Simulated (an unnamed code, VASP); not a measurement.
## Ru: VASP and the unnamed code over several settings

```
Ru
1.0
     2.75887    0.00000    0.00000
    -1.37943    2.38925    0.00000
     0.00000    0.00000    4.36588
Ru
2
Direct
  0.66667 0.33333 0.75000
  0.33333 0.66667 0.25000
```

Change from the starting cell: volume scaled by 1.06.

Single points on this cell with VASP 6.6.1 and the unnamed code. Each row is one pair of runs. Alike in all rows: spin: off; k mesh: 11 × 11 × 6; smearing: fermi-dirac, width 0.05 eV; VASP's potentials, cutoff: VASP PAW PBE potentials, release 64 (Ru_pv), 520 eV.

| level | unnamed code's potentials, cutoff | gap on the k mesh at the Fermi level (eV), VASP | gap on the k mesh at the Fermi level (eV), the unnamed code | pressure (GPa), VASP | pressure (GPa), the unnamed code | largest component of the traceless stress (GPa), VASP | largest component of the traceless stress (GPa), the unnamed code |
| --- | --- | --- | --- | --- | --- | --- | --- |
| PBE | unnamed-code PAW, 420 eV | none | none | -12.5 | -12.3 | 0.75 | 0.76 |
| PBE | unnamed-code PAW earlier set, 840 eV | none | none | -12.5 | -12.4 | 0.75 | 0.77 |
| PBE | PseudoDojo stringent (PBE files), 1143 eV | none | none | -12.5 | -12.0 | 0.75 | 0.73 |
| PBE | JTH PAW, 1800 eV | none | none | -12.5 | -12.4 | 0.75 | 0.72 |
| PBE | SPMS NC, 653 eV | none | ? | -12.5 | ? | 0.75 | ? |
| PBE | PseudoDojo standard (PBE files), 1143 eV | none | none | -12.5 | -12.0 | 0.75 | 0.73 |
| PBE | unnamed-code NC, 1143 eV | none | none | -12.5 | -12.4 | 0.75 | 0.76 |
| PBEsol | unnamed-code PAW, 420 eV | none | none | -22.3 | -22.2 | 1.02 | 1.02 |

Problem. Fill in what the unnamed code gave in row 5.

Solution. gap on the k mesh at the Fermi level (eV): none; pressure (GPa): -11.9; largest component of the traceless stress (GPa): 0.73.

A gap of «none» marks a metal or a gap that the smearing closes.

Caveats: the PAW data sets were made with another functional, which shifts forces and pressure a little (VASP); the PAW data sets come from PBE, with cores solved anew for the run's functional, which leaves a small shift of forces and pressure (unnamed code).

Wall times: PBE single point in the unnamed code (7 runs), 1.5 to 7.5 s each on 1 to 2 threads; PBEsol single point in the unnamed code, 4.3 s on one thread. They ran on various AMD EPYC, Arm Neoverse and Intel Xeon processors. The hosts were shared, so the times are rough. The unnamed code was a development build.
